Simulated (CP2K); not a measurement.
# NiO2 (P6_3/mmc) in CP2K: a series of runs

One crystal, NiO2, is run at these levels: LDA, PBEsol, r2SCAN; tasks: band structure.

Everything below comes from runs of CP2K 2026.2. Logs are shortened: lines on timing, memory, paths and dates and some standing lists are left out, and cuts for length are marked.

### Step 1. The crystal as given

It takes space group P6_3/mmc (No. 194, hexagonal). Conventional cell: a = 2.912 Å, b = 2.912 Å, c = 10.555 Å, α = 90.00°, β = 90.00°, γ = 120.00°. Around Ni (site symmetry -3m) lie 6 O at 1.93 Å. O (site symmetry 3m) is surrounded by 3 Ni at 1.93 Å.

The cell comes from a database or a generator and needn't be the stable form of this composition.

### Step 2. Band structure, LDA, collinear spin, ferromagnetic start

nio2_bands.inp reads:

```
&GLOBAL
  PROJECT nio2_bands
  RUN_TYPE ENERGY_FORCE
  PRINT_LEVEL LOW
&END GLOBAL
&FORCE_EVAL
  METHOD QS
  STRESS_TENSOR ANALYTICAL
  &DFT
    BASIS_SET_FILE_NAME BASIS_MOLOPT_UCL
    BASIS_SET_FILE_NAME BASIS_MOLOPT_UZH
    POTENTIAL_FILE_NAME GTH_POTENTIALS
    UKS T
    MULTIPLICITY 3
    &MGRID
      CUTOFF 600
      REL_CUTOFF 60
      NGRIDS 5
    &END MGRID
    &QS
      METHOD GPW
      EPS_DEFAULT 1.0E-9
    &END QS
    &KPOINTS
      SCHEME MONKHORST-PACK 10 10 3
      GAMMA_CENTERED T
      SYMMETRY T
      SYMMETRY_BACKEND SPGLIB
    &END KPOINTS
    &SCF
      SCF_GUESS ATOMIC
      EPS_SCF 1.0E-6
      MAX_SCF 150
      ADDED_MOS 24 26
      CHOLESKY OFF
      EPS_EIGVAL 1.0E-7
      &DIAGONALIZATION ON
        ALGORITHM STANDARD
      &END DIAGONALIZATION
      &MIXING ON
        METHOD PULAY_MIXING
        ALPHA 0.4
        BETA 1.5
        NBUFFER 6
      &END MIXING
      &SMEAR ON
        METHOD FERMI_DIRAC
        ELECTRONIC_TEMPERATURE [K] 580.226
      &END SMEAR
    &END SCF
    &XC
      &XC_FUNCTIONAL
        &LDA_X
        &END LDA_X
        &LDA_C_PW
        &END LDA_C_PW
      &END XC_FUNCTIONAL
    &END XC
    &PRINT
      &KPOINTS ON
      &END KPOINTS
      &MULLIKEN ON
      &END MULLIKEN
      &MO ON
        ENERGIES T
        OCCUPATION_NUMBERS T
        &EACH
          QS_SCF 0
        &END EACH
        ADD_LAST NUMERIC
      &END MO
      &LOWDIN ON
      &END LOWDIN
      &HIRSHFELD ON
        SHAPE_FUNCTION DENSITY
      &END HIRSHFELD
      &BAND_STRUCTURE
        FILE_NAME bands.bs
        ADDED_MOS 4
        &KPOINT_SET
          UNITS B_VECTOR
          NPOINTS 10
          SPECIAL_POINT GAMMA 0.00000000 0.00000000 0.00000000
          SPECIAL_POINT M 0.50000000 0.00000000 0.00000000
          SPECIAL_POINT K 0.33333333 0.33333333 0.00000000
          SPECIAL_POINT GAMMA 0.00000000 0.00000000 0.00000000
          SPECIAL_POINT A 0.00000000 0.00000000 0.50000000
          SPECIAL_POINT L 0.50000000 0.00000000 0.50000000
          SPECIAL_POINT H 0.33333333 0.33333333 0.50000000
          SPECIAL_POINT A 0.00000000 0.00000000 0.50000000
        &END KPOINT_SET
        &KPOINT_SET
          UNITS B_VECTOR
          NPOINTS 10
          SPECIAL_POINT L 0.50000000 0.00000000 0.50000000
          SPECIAL_POINT M 0.50000000 0.00000000 0.00000000
        &END KPOINT_SET
        &KPOINT_SET
          UNITS B_VECTOR
          NPOINTS 10
          SPECIAL_POINT K 0.33333333 0.33333333 0.00000000
          SPECIAL_POINT H 0.33333333 0.33333333 0.50000000
        &END KPOINT_SET
      &END BAND_STRUCTURE
    &END PRINT
  &END DFT
  &SUBSYS
    &CELL
      A 2.9121517351 0.0000000000 0.0000000000
      B -1.4560758676 2.5219973823 0.0000000000
      C 0.0000000000 0.0000000000 10.5552700000
      PERIODIC XYZ
    &END CELL
    &COORD
      SCALED
      Ni  0.0000000000 0.0000000000 0.5000000000
      Ni  0.0000000000 0.0000000000 0.0000000000
      O   0.3333333333 0.6666666667 0.5890790000
      O   0.3333333333 0.6666666667 0.9109210000
      O   0.6666666667 0.3333333333 0.4109210000
      O   0.6666666667 0.3333333333 0.0890790000
    &END COORD
    &KIND Ni
      BASIS_SET TZVP-MOLOPT-SR-GTH-q18
      POTENTIAL GTH-PADE-q18
      MAGNETIZATION 1.0
    &END KIND
    &KIND O
      BASIS_SET TZVP-MOLOPT-PBE-GTH-q6
      POTENTIAL GTH-PADE-q6
    &END KIND
    &PRINT
      &ATOMIC_COORDINATES ON
      &END ATOMIC_COORDINATES
      &CELL ON
      &END CELL
    &END PRINT
  &END SUBSYS
  &PRINT
    &FORCES ON
    &END FORCES
    &STRESS_TENSOR ON
    &END STRESS_TENSOR
  &END PRINT
&END FORCE_EVAL
```

Potentials or basis: GTH_POTENTIALS Ni GTH-PADE-q18, O GTH-PADE-q6; TZVP-MOLOPT-SR-GTH, TZVP-MOLOPT-PBE-GTH basis.

On the command line:

```bash
$ OMP_NUM_THREADS=1 mpirun -n 3 cp2k.psmp -i nio2_bands.inp -o nio2_bands.out
```

nio2_bands.out:

```text

 CP2K| version string:                                       CP2K version 2026.2
 CP2K| Input file name                                            nio2_bands.inp

 GLOBAL| Force Environment number                                              1
 GLOBAL| Basis set file name                                    BASIS_MOLOPT_UCL
 GLOBAL| Potential file name                                      GTH_POTENTIALS
 GLOBAL| MM Potential file name                                     MM_POTENTIAL
 GLOBAL| Coordinate file name                                      __STD_INPUT__
 GLOBAL| Method name                                                        CP2K
 GLOBAL| Project name                                                 nio2_bands
 GLOBAL| Run type                                                   ENERGY_FORCE
 GLOBAL| FFT library                                                       FFTW3
 GLOBAL| Diagonalization library                                       ScaLAPACK
 GLOBAL| Cholesky decomposition library                                ScaLAPACK
 GLOBAL| DGEMM library                                                      BLAS
 GLOBAL| Direct generalized diagonalization requested                          F
 GLOBAL| Matrix multiplication library                                 ScaLAPACK
 GLOBAL| Global print level                                                  LOW
 GLOBAL| Total number of message passing processes                             3
 GLOBAL| Number of threads for this process                                    1
 GLOBAL| CPU model name                                                  UNKNOWN

 CELL| Volume [angstrom^3]:                                            77.522537
 CELL| Vector a [angstrom]:       2.912     0.000     0.000   |a| =     2.912152
 CELL| Vector b [angstrom]:      -1.456     2.522     0.000   |b| =     2.912152
 CELL| Vector c [angstrom]:       0.000     0.000    10.555   |c| =    10.555270
 CELL| Angle (b,c), alpha [degree]:                                    90.000000
 CELL| Angle (a,c), beta  [degree]:                                    90.000000
 CELL| Angle (a,b), gamma [degree]:                                   120.000000
 CELL| Numerically orthorhombic:                                              NO
 CELL| Periodicity                                                           XYZ

 CELL_REF| Volume [angstrom^3]:                                        77.522537
 CELL_REF| Vector a [angstrom     2.912     0.000     0.000   |a| =     2.912152
 CELL_REF| Vector b [angstrom    -1.456     2.522     0.000   |b| =     2.912152
 CELL_REF| Vector c [angstrom     0.000     0.000    10.555   |c| =    10.555270
 CELL_REF| Angle (b,c), alpha [degree]:                                90.000000
 CELL_REF| Angle (a,c), beta  [degree]:                                90.000000
 CELL_REF| Angle (a,b), gamma [degree]:                               120.000000
 CELL_REF| Numerically orthorhombic:                                          NO
 CELL_REF| Periodicity                                                       XYZ
[... 10 lines left out ...]

  Total number of            - Atomic kinds:                                   2
                             - Atoms:                                          6
[... 1013 lines left out ...]

 !-----------------------------------------------------------------------------!

 !-----------------------------------------------------------------------------!
                           Hirshfeld Charges

  #Atom  Element  Kind  Ref Charge     Population       Spin moment  Net charge
      1       Ni     1      18.000    8.895   8.895           -0.000      0.210
      2       Ni     1      18.000    8.895   8.895           -0.000      0.210
      3       O      2       6.000    3.052   3.052            0.000     -0.105
      4       O      2       6.000    3.052   3.052            0.000     -0.105
      5       O      2       6.000    3.052   3.052            0.000     -0.105
      6       O      2       6.000    3.052   3.052            0.000     -0.105

  Total Charge                                                            0.000
 !-----------------------------------------------------------------------------!

 LOWDIN POPULATION ANALYSIS

 #  Atom  Element  Kind  Atomic population (alpha,beta) Net charge  Spin moment
       1     Ni       1         9.668712     9.668713    -1.337425    -0.000000
       2     Ni       1         9.668259     9.668260    -1.336519    -0.000000
       3     O        2         2.665844     2.665844     0.668313     0.000000
       4     O        2         2.665670     2.665670     0.668660     0.000000
       5     O        2         2.665844     2.665844     0.668313     0.000000
       6     O        2         2.665670     2.665670     0.668660     0.000000
 # Total charge and spin       30.000000    30.000000     0.000000    -0.000000

 KPOINTS| Band Structure Calculation
 KPOINTS| Number of k-point sets                                               3
 KPOINTS| Number of added MOs/bands                                            4
 KPOINTS| Number of k-points in set    1                                      71
 KPOINTS| In units of b-vector [2pi/Bohr]
 KPOINTS| Special point     1       GAMMA     0.000000     0.000000     0.000000
 KPOINTS| Special point     2           M     0.500000     0.000000     0.000000
 KPOINTS| Special point     3           K     0.333333     0.333333     0.000000
 KPOINTS| Special point     4       GAMMA     0.000000     0.000000     0.000000
 KPOINTS| Special point     5           A     0.000000     0.000000     0.500000
 KPOINTS| Special point     6           L     0.500000     0.000000     0.500000
 KPOINTS| Special point     7           H     0.333333     0.333333     0.500000
 KPOINTS| Special point     8           A     0.000000     0.000000     0.500000
 KPOINTS| Number of k-points in set    2                                      11
 KPOINTS| In units of b-vector [2pi/Bohr]
 KPOINTS| Special point     1           L     0.500000     0.000000     0.500000
 KPOINTS| Special point     2           M     0.500000     0.000000     0.000000
 KPOINTS| Number of k-points in set    3                                      11
 KPOINTS| In units of b-vector [2pi/Bohr]
 KPOINTS| Special point     1           K     0.333333     0.333333     0.000000
 KPOINTS| Special point     2           H     0.333333     0.333333     0.500000

 ENERGY| Total FORCE_EVAL ( QS ) energy [hartree]           -402.431531450802481

 FORCES| Atomic forces [hartree/bohr]
 FORCES|   Atom     x               y               z               |f|
 FORCES|      1 -7.08706477E-13 -4.07722261E-13 -8.83834063E-11   8.83871880E-11
 FORCES|      2 -8.26210033E-13 -4.71997093E-13  8.40119570E-11   8.40173453E-11
 FORCES|      3 -2.02191464E-09 -2.79309581E-08 -2.53810057E-02   2.53810057E-02
 FORCES|      4 -2.02180495E-09 -2.79311712E-08  2.53810028E-02   2.53810028E-02
 FORCES|      5  2.02265239E-09  2.79313829E-08  2.53810058E-02   2.53810058E-02
 FORCES|      6  2.02264023E-09  2.79316635E-08 -2.53810028E-02   2.53810028E-02
 FORCES| Sum     3.81158059E-14  3.73250867E-14  7.28861416E-14
 FORCES| Total atomic force                                       9.03236757E-14

 STRESS| Analytical stress tensor [bar]
 STRESS|                        x                   y                   z
 STRESS|      x       -2.39626026760E+05   8.50625628514E-03  -1.40313675653E-07
 STRESS|      y        8.50625628514E-03  -2.39625964646E+05   5.89791359276E-07
 STRESS|      z       -1.40313675653E-07   5.89791359276E-07  -1.13624929210E+05
 STRESS| 1/3 Trace                                            -1.97625640205E+05
 STRESS| Determinant                                          -6.52441363461E+15

 STRESS| Eigenvectors and eigenvalues of the analytical stress tensor [bar]
 STRESS|                        1                   2                   3
 STRESS| Eigenvalues  -2.39626027904E+05  -2.39625963502E+05  -1.13624929210E+05
 STRESS|      x           0.991079939839      0.133268724195     -0.000000000001
 STRESS|      y          -0.133268724195      0.991079939839      0.000000000005
 STRESS|      z           0.000000000002     -0.000000000004      1.000000000000
```

Wall time 81 s (3 MPI ranks of Arm Neoverse N1, shared host).

Results:

```yaml
Free_energy: -10950.7189 eV
Pressure: -19.8 GPa
Largest_force: 1.305 eV/Å
Net_moment: 0.00 μB per cell
Absolute_moment: 0.00 μB per cell
Mulliken_charges: Ni +0.49; O -0.25 e
Hirshfeld_charges: Ni +0.21; O -0.10 e
```

Forces on the atoms (eV/Å):
```
Ni   0.000  0.000  0.000
Ni   0.000  0.000  0.000
O    0.000  0.000 -1.305
O    0.000  0.000  1.305
O    0.000  0.000  1.305
O    0.000  0.000 -1.305
```

Caveat: Mulliken charges move with the basis; the basis of atomic orbitals isn't converged, which shifts pressures, moduli and gaps; forces of over 1 eV/Å show positions far from the minimum, so gaps and moduli don't describe the material at rest.

### Step 3. Band structure, PBEsol, collinear spin, ferromagnetic start

Changes to nio2_bands.inp since step 2:

```diff
@@ -17,3 +17,3 @@
       REL_CUTOFF 60
-      NGRIDS 5
+      NGRIDS 4
     &END MGRID
@@ -47,3 +47,3 @@
         METHOD FERMI_DIRAC
-        ELECTRONIC_TEMPERATURE [K] 580.226
+        ELECTRONIC_TEMPERATURE [K] 1160.452
       &END SMEAR
@@ -52,6 +52,5 @@
       &XC_FUNCTIONAL
-        &LDA_X
-        &END LDA_X
-        &LDA_C_PW
-        &END LDA_C_PW
+        &PBE
+          PARAMETRIZATION PBESOL
+        &END PBE
       &END XC_FUNCTIONAL
@@ -81,3 +80,3 @@
           UNITS B_VECTOR
-          NPOINTS 10
+          NPOINTS 6
           SPECIAL_POINT GAMMA 0.00000000 0.00000000 0.00000000
@@ -93,3 +92,3 @@
           UNITS B_VECTOR
-          NPOINTS 10
+          NPOINTS 6
           SPECIAL_POINT L 0.50000000 0.00000000 0.50000000
@@ -99,3 +98,3 @@
           UNITS B_VECTOR
-          NPOINTS 10
+          NPOINTS 6
           SPECIAL_POINT K 0.33333333 0.33333333 0.00000000
@@ -124,3 +123,3 @@
       BASIS_SET TZVP-MOLOPT-SR-GTH-q18
-      POTENTIAL GTH-PADE-q18
+      POTENTIAL GTH-PBE-q18
       MAGNETIZATION 1.0
@@ -129,3 +128,4 @@
       BASIS_SET TZVP-MOLOPT-PBE-GTH-q6
-      POTENTIAL GTH-PADE-q6
+      POTENTIAL GTH-PBE-q6
+      POTENTIAL_FILE_NAME POTENTIAL_UZH
     &END KIND
@@ -136,2 +136,4 @@
       &END CELL
+      &SYMMETRY ON
+      &END SYMMETRY
     &END PRINT
```

Potentials or basis: GTH_POTENTIALS Ni GTH-PBE-q18; POTENTIAL_UZH O GTH-PBE-q6; TZVP-MOLOPT-SR-GTH, TZVP-MOLOPT-PBE-GTH basis.

On the command line:

```bash
$ OMP_NUM_THREADS=1 mpirun -n 3 cp2k.psmp -i nio2_bands.inp -o nio2_bands.out
```

Run time: 3.2 min. Hardware: 3 MPI ranks of Arm Neoverse N1, shared host.

It converged, with:

```
Free energy       : -10938.8337 eV
Pressure          : -14.2 GPa
Largest force     : 0.943 eV/Å
Net moment        : 0.00 μB per cell
Absolute moment   : 0.00 μB per cell
Mulliken charges  : Ni +0.50; O -0.25 e
Hirshfeld charges : Ni +0.23; O -0.12 e
```

Forces on the atoms (eV/Å):
```
Ni   0.000  0.000  0.000
Ni   0.000  0.000  0.000
O    0.000  0.000 -0.943
O    0.000  0.000  0.943
O    0.000  0.000  0.943
O    0.000  0.000 -0.943
```

Stress tensor (GPa, compression positive):
```
-17.75   0.00   0.00
  0.00 -17.74   0.00
  0.00   0.00  -7.01
```

Caveat: Mulliken charges move with the basis; the potentials were made for another functional, which shifts forces and pressure; the basis of atomic orbitals isn't converged, which shifts pressures, moduli and gaps.

(Continued in part 2 of 2.)
